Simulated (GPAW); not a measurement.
TiRh:

```
Rh Ti
1.0
     2.98800    0.00000    0.00000
     0.00000    2.98800    0.00000
     0.00000    0.00000    3.35000
Rh Ti
1 1
Direct
  0.00000 0.00000 0.00000
  0.50000 0.50000 0.50000
```

Base run:

* Program: GPAW 26.7.0
* Functional: PBEsol
* Potentials or basis: PAW data sets generated in the run's folder for this functional
* Cutoff: 600 eV
* Basis: pw
* k mesh: 7 × 7 × 7
* Occupations: fermi-dirac, width 0.05 eV
* Spin: no spin polarisation

Its results: pressure -6.0 GPa.

**Question.** The run is repeated on the same cell with these changes: functional from PBEsol to LDA; potentials or basis from PAW data sets generated in the run's folder for this functional to the program's PAW data sets (release 1.2.1) made for this functional. What comes out?

**Answer.** Pressure -11.4 GPa.

Not every run made on this cell is shown here.

Wall-clock times with 2 atoms in the input: LDA band structure, 43 s; PBEsol band structure, 47 s. They ran on one thread of Arm Neoverse V1. Each time covers all that its run computed. The hosts were shared with other jobs.
